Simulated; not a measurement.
What spin–orbit coupling does to the bands of LiPd

```
Li Pd
1.0
     2.76700    0.00000    0.00000
    -1.38350    2.39629    0.00000
     0.00000    0.00000    4.14900
Li Pd
1 1
Direct
  0.66667 0.33333 0.00000
  0.00000 0.00000 0.50000
```

Atoms are numbered in the order listed.

The cell is COD entry 1540314, as deposited and not checked against the literature; nothing was relaxed.

Spin polarisation is left out, and whether a magnetic state lies lower isn't shown here.

All numbers are computed: DFT, PBE, all-electron LAPW, scalar-relativistic; DFT, PBE, all-electron LAPW, Dirac equation with spin-orbit coupling.

Numerical set-up: a Γ-centred 14×14×8 k mesh, Fermi–Dirac smearing of 0.05 eV, basis error target 1 meV/atom, no spin polarisation.

Levels between -4 and 3 eV, each run counted from its own valence-band top where it has a gap, else its Fermi level. Scalar levels are listed once for both spins; with the coupling every spinor state is counted. Levels near the edges of the range can cross them.

Problem. At Γ (0.000, 0.000, 0.000) the scalar-relativistic levels are -3.88, -2.54 (×2), -1.05 (×2), 1.22. What are they with spin–orbit coupling?

Solution. -3.90 (×2), -2.77 (×2), -2.37 (×2), -1.16 (×2), -0.94 (×2), 1.21 (×2).

Problem. At K (0.333, 0.333, 0.000) the scalar-relativistic levels are -2.99, -2.82, -2.79, -2.77, -2.55. What are they with spin–orbit coupling?

Solution. -3.14, -3.09, -2.99, -2.98, -2.78, -2.73, -2.67, -2.62, -2.50, -2.47.

Of two timed runs behind this (inputs of 2 atoms), the shorter took 61 s of wall time and the longer 4.7 min, on one thread (processor not recorded). The program was a development build.
